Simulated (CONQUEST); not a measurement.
# Ge: equation of state with PBE

Crystal: Ge.

```
Ge
1.0
     4.00068    0.00000    0.00000
     0.00000    4.00068    0.00000
     0.00000    0.00000    5.65782
Ge
4
Direct
  0.00000 0.50000 0.25000
  0.50000 0.00000 0.75000
  0.00000 0.00000 0.50000
  0.50000 0.50000 0.00000
```

- Program: CONQUEST 1.3
- Task: equation of state
- Functional: PBE
- Potentials or basis: PseudoDojo NC PBE, DZP, grid of 40 × 40 × 60 points
- k mesh: 7 × 7 × 5
- Occupations: fermi-dirac, width 0.05 eV
- Spin: no spin polarisation
- Solver: diagonalisation
- SCF tolerance: 1e-06

| Quantity | Value |
| --- | --- |
| Equilibrium volume | 23.97 Å³/atom (rough: see the caveat) |
| Bulk modulus | 64 GPa (rough) |

Energy against volume, from the lowest point:
```tsv
volume (Å³/atom)	energy (meV/atom)
21.281	73.99
21.733	48.98
22.186	30.33
22.639	16.45
23.092	6.80
23.545	1.12
23.997	0.00
```

All runs of the series together: 6.3 min on 1 thread of AMD EPYC 7B13 (Zen 3), with other jobs on the host.

Caveat: the minimum lies near or beyond the end of the volumes run; the DZP basis gives volumes some 2 % larger than converged bases do, and moduli off by several per cent; the basis of atomic orbitals isn't converged, which shifts pressures, moduli and gaps.
